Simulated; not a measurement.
# CrN (F-43m): a series of runs, part 2 of 2

### Step 3. Band structure, HSE03, collinear spin, ferromagnetic start

input

```
crystal:
  lattice:
    - [0.0, 2.19985822, 2.19985822]
    - [2.19985822, 0.0, 2.19985822]
    - [2.19985822, 2.19985822, 0.0]
  atoms:
    - { symbol: Cr, position: [0.75, 0.75, 0.75], spin: 3.0 }
    - { symbol: "N", position: [0.0, 0.0, 0.0] }
hamiltonian:
  xc: { exchange: pbe, correlation: pbe, exx: { coeff: 0.25, omega: 0.3 } }
  pseudopotentials: { kind: paw }
magnetization:
  spin_polarized: true
kpoints:
  mp_grid: { grid: [5, 5, 5] }
  band_path:
    path:
      - [[0.0, 0.0, 0.0], [0.5, 0.0, 0.5], [0.5, 0.25, 0.75], [0.375, 0.375, 0.75], [0.0, 0.0, 0.0], [0.5, 0.5, 0.5], [0.625, 0.25, 0.625], [0.5, 0.25, 0.75], [0.5, 0.5, 0.5], [0.375, 0.375, 0.75]]
      - [[0.625, 0.25, 0.625], [0.5, 0.0, 0.5]]
    npoints: 4
scf:
  occupations: { method: fermi_dirac, width: 0.05 }
  n_extra_bands: 6
output:
  forces: true
  stress: true
  eigenvalues: true
  fatbands: false
```

Potentials or basis: built-in PAW.

The program printed:

```text
Warning: output.stress: scf.convergence.dr2_threshold = 1e-7 eV (the SCF's general default) is looser than the 2e-10 eV advised for a printed stress (1e-10 eV for each atom of the cell: 2). What an SCF threshold leaves in a stress goes as its square root, and in the free energy as the threshold itself, and one threshold admits the most on a small cell: of the crystals measured, under no hybrid functional and no lock of the moments, on runs that ended without the residual-converged pass, on stresses that held no estimate of that error, the worst erred by over 100 MPa in a component at 1e-7 eV an atom and by under 5 at 1e-10. Set scf.convergence.dr2_threshold to 2e-10 eV or tighter. The threshold is an SCF's pass mark: one that does not reach it within its budget of iterations ends unconverged, or closes short of it on a stop that the run arms, and scf.convergence.dr2_threshold's page says what that costs each kind of run
Warning: output.stress: scf.exx.energy_threshold = 1e-6 eV is looser than the 2e-8 eV advised for a stress under a hybrid functional (1e-8 eV for each atom of the cell: 2). Every SCF of the exchange loop can meet its threshold on dr2 while the loop round them stops early: no threshold on dr2 bounds what that leaves in the stress. Set scf.exx.energy_threshold to 2e-8 eV or tighter. The threshold is the loop's pass mark: a loop that does not reach it within its budget of cycles ends unconverged, and scf.exx.energy_threshold's page has the law
scf.n_extra_bands = 6 over 10 filled bands (N_el = 19.0): the run solves 16 bands
GPUs: using 1 of 1 available (devices: 1).
Engine: dft, x86_64-unknown-linux-gnu
Pseudopotentials: kind: paw
Pseudopotential: Cr, paw, valence charge 14, recommended cutoff 420 eV (normal), Cr.paw
Pseudopotential: N, paw, valence charge 5, recommended cutoff 420 eV (normal), N.paw
Functional definition: unnamed
  parameter a_1 = 0.25
  parameter omega_1 = 0.3/angstrom
  exchange = pbe_x + (-a_1)*pbe_x_sr(omega_1) + a_1*exact_x_sr(omega_1)
  correlation = pbe_c
device memory: the entry about to start is reckoned to put 0.7 GiB on a device that reports 40.6 GiB free (of which the cap on the GPU budget leaves the run 18.0 GiB)
GPU FFT provider: cuFFT
[... 121 lines left out ...]
  E_kinetic    = 472.633346
  E_local      = -1694.388963  (includes V_loc(G=0)·N_el)
  E_nonlocal   = 124.566505
  E_hartree    = 699.278935
  E_xc         = -161.798376
  E_vxc        = -203.736206  (∫ρ·V_xc dr)
  E_exx        = -65.489279  (= α·E_x^exact, valence–valence)
  E_paw        = -1294.020632  (= ΣΔE_a)
  E_vpaw       = -219.469057  (= ΣTr[D̂ρ^β])
  E_aug_tail   = 0.000465  (compensation charges beyond the density's cutoff)
  E_ewald      = -1841.842444
  E_core_change = -0.212653  (= ΣΔE_core)
  E_smearing   = -0.009578  (= −TS)
  E_closure    = -0.000000  (closes the sum)
  Σ components = -3761.282674   (vs F -3761.282674, Δ=-4.55e-13)
--- Forces (eV/Å), atoms counted from 1 ---
  atom   1  Cr     0.00000000    -0.00000000     0.00000000
  atom   2  N     -0.00000000     0.00000000     0.00000000
  max |Σ_I F_I| component: 6.01e-17 eV/Å
--- Stress (GPa, compression-positive) ---
       -1.505965      -0.000000       0.000000
        0.000000      -1.505965      -0.000000
        0.000000      -0.000000      -1.505965
  P = ⅓ Tr σ = -1.5060 GPa (-15.060 kbar)
--- Band table (eV; the first three rows and the last of 20) ---
  k-point 0 ↑: bands = ["-64.9847", "-34.7562", "-34.7562", "-34.7562", "-4.7281", "7.1243", "7.1243", "7.1243", "10.1606", "10.1606", "16.6390", "18.5928", "18.5928", "18.5928", "29.4566", "29.4566"]
  k-point 1 ↑: bands = ["-64.9780", "-34.8151", "-34.7645", "-34.7645", "-4.2505", "6.5961", "7.3131", "7.3131", "10.2150", "10.2150", "16.6073", "18.0820", "18.0820", "18.8449", "26.2972", "29.8333"]
  k-point 2 ↑: bands = ["-64.9672", "-34.9085", "-34.7781", "-34.7781", "-3.4529", "6.3422", "7.4051", "7.4051", "10.8172", "10.8172", "13.9237", "16.9122", "16.9122", "21.4264", "24.0336", "29.2280"]
  k-point 9 ↓: bands = ["-61.9428", "-31.6648", "-31.6043", "-31.5601", "-3.1849", "6.9268", "8.2392", "9.0268", "13.3199", "15.3821", "17.0470", "17.4679", "18.8333", "24.0728", "25.9446", "28.7187"]
```

bands.tsv:

```text
[... 62 lines left out ...]
9.167183	-79.260947	-49.223414	-49.118696	-49.118696	-17.188564	-9.131871	-5.262872	-5.262872	-3.526709	-3.133226	-1.688512	0.241820	0.241820	7.641235	11.292861	15.016031	-76.242904	-46.005775	-45.875385	-45.875385	-17.373442	-8.096005	-5.052637	-5.052637	-1.543004	2.386891	2.386891	2.906258	3.017230	8.966478	12.468593	15.856022
```

Run time: 51 s. Hardware: 1 × NVIDIA H100 80GB HBM3 with 2 threads of AMD EPYC 7R13 (Zen 3), shared host; peak memory 1.5 GiB.

Results:

```
Free energy            : -3761.2827 eV
Pressure               : -1.5 GPa
Band gap on the k mesh : none (metal or under the smearing width)
Net moment             : 2.23 μB per cell
Absolute moment        : 2.56 μB per cell
Site moments           : Cr +1.92; N -0.14 μB
```

Levels at the corners of the path, in eV from the Fermi level:
Spin up:
```
point  band 9  band 10  band 11  band 12  band 13  band 14
    Γ   -4.14    -4.14     2.34     4.29     4.29     4.29
    X   -3.53    -3.13    -1.69     0.24     0.24     7.64
    W   -3.34    -2.79    -2.78     0.36     0.74     9.24
    K   -3.51    -3.35    -1.68     0.33     0.93     8.49
    Γ   -4.14    -4.14     2.34     4.29     4.29     4.29
    L   -3.30    -3.30    -0.92     2.35     2.35     7.43
    U   -3.51    -3.35    -1.68     0.33     0.93     8.49
    W   -3.34    -2.79    -2.78     0.36     0.74     9.24
    L   -3.30    -3.30    -0.92     2.35     2.35     7.43
    K   -3.51    -3.35    -1.68     0.33     0.93     8.49
    U   -3.51    -3.35    -1.68     0.33     0.93     8.49
    X   -3.53    -3.13    -1.69     0.24     0.24     7.64
```
Spin down:
| point | band 5 | band 6 | band 7 | band 8 | band 9 | band 10 | band 11 | band 12 | band 13 | band 14 |
| --- | --- | --- | --- | --- | --- | --- | --- | --- | --- | --- |
| Γ | -19.17 | -6.48 | -6.48 | -6.48 | 2.05 | 2.05 | 2.59 | 5.64 | 5.64 | 5.64 |
| X | -17.37 | -8.10 | -5.05 | -5.05 | -1.54 | 2.39 | 2.39 | 2.91 | 3.02 | 8.97 |
| W | -17.38 | -7.24 | -5.99 | -5.11 | -1.65 | 0.88 | 2.77 | 3.04 | 4.51 | 10.17 |
| K | -17.41 | -7.50 | -5.76 | -5.26 | -1.40 | 1.75 | 1.96 | 3.69 | 3.85 | 9.68 |
| Γ | -19.17 | -6.48 | -6.48 | -6.48 | 2.05 | 2.05 | 2.59 | 5.64 | 5.64 | 5.64 |
| L | -17.79 | -7.83 | -5.86 | -5.86 | 1.26 | 2.24 | 2.24 | 3.99 | 3.99 | 7.85 |
| U | -17.41 | -7.50 | -5.76 | -5.26 | -1.40 | 1.75 | 1.96 | 3.69 | 3.85 | 9.68 |
| W | -17.38 | -7.24 | -5.99 | -5.11 | -1.65 | 0.88 | 2.77 | 3.04 | 4.51 | 10.17 |
| L | -17.79 | -7.83 | -5.86 | -5.86 | 1.26 | 2.24 | 2.24 | 3.99 | 3.99 | 7.85 |
| K | -17.41 | -7.50 | -5.76 | -5.26 | -1.40 | 1.75 | 1.96 | 3.69 | 3.85 | 9.68 |
| U | -17.41 | -7.50 | -5.76 | -5.26 | -1.40 | 1.75 | 1.96 | 3.69 | 3.85 | 9.68 |
| X | -17.37 | -8.10 | -5.05 | -5.05 | -1.54 | 2.39 | 2.39 | 2.91 | 3.02 | 8.97 |

Caveat: the k mesh is coarse (spacing up to 0.49 Å⁻¹), so the values aren't converged, least of all with exact exchange; the magnetic or orbital state may not be the lowest; the pressure holds a Pulay correction of +0.4 GPa for the finite cutoff; a cell with one magnetic atom can't hold antiferromagnetic order, which such compounds often take; the PAW data sets come from PBE, with cores solved anew for the run's functional, which leaves a small shift of forces and pressure; the thresholds are loose for stress.

### Step 4. Band structure, HSEsol, collinear spin, ferromagnetic start

Edit input of step 3 so:

```diff
@@ -9,3 +9,6 @@
 hamiltonian:
-  xc: { exchange: pbe, correlation: pbe, exx: { coeff: 0.25, omega: 0.3 } }
+  xc:
+    exchange: hjs_pbesol
+    correlation: pbesol
+    exx: { coeff: 0.25, omega: 0.207 }
   pseudopotentials: { kind: paw }
```

It took 50 s on 1 × NVIDIA H100 80GB HBM3 with 2 threads of AMD EPYC 7R13 (Zen 3), shared host; peak memory 1.5 GiB.

It converged, with:

| Property | Result |
| --- | --- |
| Free energy | -3737.2557 eV |
| Pressure | -6.0 GPa |
| Band gap on the k mesh | none (metal or under the smearing width) |
| Net moment | 2.32 μB per cell |
| Absolute moment | 2.66 μB per cell |
| Site moments | Cr +1.98; N -0.14 μB |

Levels at the corners of the path, in eV from the Fermi level:
Spin up:
```
point  band 8  band 9  band 10  band 11  band 12  band 13  band 14  band 15
    Γ   -7.39   -4.23    -4.23     2.41     4.39     4.39     4.39    15.21
    X   -5.43   -3.60    -3.38    -1.74     0.22     0.22     7.72    11.34
    W   -5.38   -3.58    -2.94    -2.86     0.33     0.78     9.34    11.77
    K   -5.87   -3.76    -3.46    -1.76     0.31     0.95     8.57    11.40
    Γ   -7.39   -4.23    -4.23     2.41     4.39     4.39     4.39    15.21
    L   -7.09   -3.41    -3.41    -1.11     2.41     2.41     7.47     9.80
    U   -5.87   -3.76    -3.46    -1.76     0.31     0.95     8.57    11.40
    W   -5.38   -3.58    -2.94    -2.86     0.33     0.78     9.34    11.77
    L   -7.09   -3.41    -3.41    -1.11     2.41     2.41     7.47     9.80
    K   -5.87   -3.76    -3.46    -1.76     0.31     0.95     8.57    11.40
    U   -5.87   -3.76    -3.46    -1.76     0.31     0.95     8.57    11.40
    X   -5.43   -3.60    -3.38    -1.74     0.22     0.22     7.72    11.34
```
Spin down:
```csv
point,band 6,band 7,band 8,band 9,band 10,band 11,band 12,band 13
Γ,-6.59,-6.59,-6.59,2.16,2.16,2.72,5.91,5.91
X,-8.28,-5.16,-5.16,-1.55,2.62,2.62,3.02,3.14
W,-7.41,-6.13,-5.22,-1.63,1.07,3.02,3.16,4.69
K,-7.67,-5.89,-5.37,-1.35,1.93,2.16,3.88,4.03
Γ,-6.59,-6.59,-6.59,2.16,2.16,2.72,5.91,5.91
L,-8.00,-5.98,-5.98,1.51,2.38,2.38,4.22,4.22
U,-7.67,-5.89,-5.37,-1.35,1.93,2.16,3.88,4.03
W,-7.41,-6.13,-5.22,-1.63,1.07,3.02,3.16,4.69
L,-8.00,-5.98,-5.98,1.51,2.38,2.38,4.22,4.22
K,-7.67,-5.89,-5.37,-1.35,1.93,2.16,3.88,4.03
U,-7.67,-5.89,-5.37,-1.35,1.93,2.16,3.88,4.03
X,-8.28,-5.16,-5.16,-1.55,2.62,2.62,3.02,3.14
```

Caveat: the k mesh is coarse (spacing up to 0.49 Å⁻¹), so the values aren't converged, least of all with exact exchange; the magnetic or orbital state may not be the lowest; the pressure holds a Pulay correction of +0.5 GPa for the finite cutoff; a cell with one magnetic atom can't hold antiferromagnetic order, which such compounds often take; the PAW data sets come from PBE, with cores solved anew for the run's functional, which leaves a small shift of forces and pressure; the thresholds are loose for stress.
